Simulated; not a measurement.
BaO2: the effect of exact exchange

BaO2:

```
Ba O
1.0
    -1.90080    1.90080    3.38930
     1.90080   -1.90080    3.38930
     1.90080    1.90080   -3.38930
Ba O
1 2
Cartesian
  0.0000 0.0000 0.0000
  0.0000 0.0000 4.1302
  0.0000 0.0000 2.6484
```

Alike in all runs:

| Item | Value |
| --- | --- |
| Program | unnamed code |
| Task | single point |
| Functional | HSE06 form with a typed share of exact exchange |
| Potentials or basis | built-in PAW |
| Cutoff | 420 eV (not typed: the program's choice for these potentials) |
| k mesh | 5 × 5 × 5 |
| Occupations | fermi-dirac, width 0.05 eV |
| Spin | no spin polarisation |

Problem. One run gave: gap on the mesh 4.33 eV; pressure -0.4 GPa; largest force 0.83 eV/Å. Which exact exchange did it use?
A. 0.4
B. 0.25
C. 0.15
D. 0.3
E. 0.5

Solution. D.

```csv
exact exchange,gap on the mesh (eV),pressure (GPa),largest force (eV/Å)
0.05,2.72,2.3,0.08
0.1,3.03,1.8,0.23
0.15,3.35,1.2,0.38
0.2,3.67,0.7,0.53
0.25,4.00,0.1,0.68
0.3,4.33,-0.4,0.83
0.4,5.00,-1.5,1.12
0.5,5.68,-2.5,1.40
```

Caveats: all runs use coarse meshes; odd divisions of the mesh miss points on the zone boundary, where band edges often lie, so the gap on the mesh can be too wide; spin-orbit coupling is left out, which moves the levels of the heavy elements; the PAW data sets come from PBE, with cores solved anew for the run's functional, which leaves a small shift of forces and pressure; the thresholds are loose for stress; forces of over 1 eV/Å show positions far from the minimum, so gaps and moduli don't describe the material at rest (some runs).

A k mesh can miss the band edges.

Run times: 8 timed runs behind this (inputs of 3 atoms) took 24 to 39 s of wall time each (median 30 s), on 2 threads of Intel Xeon Platinum 8259CL (Skylake/Cascade Lake) or Intel Xeon Platinum 8488C (Sapphire Rapids). Launch command: `dft run input.yaml --threads 2 --pin off --max-ram 5632MiB --backend cpu --events-out ev --progress --plain --runs-dir out`. The hosts were shared, so the times are rough. The program was a development build.
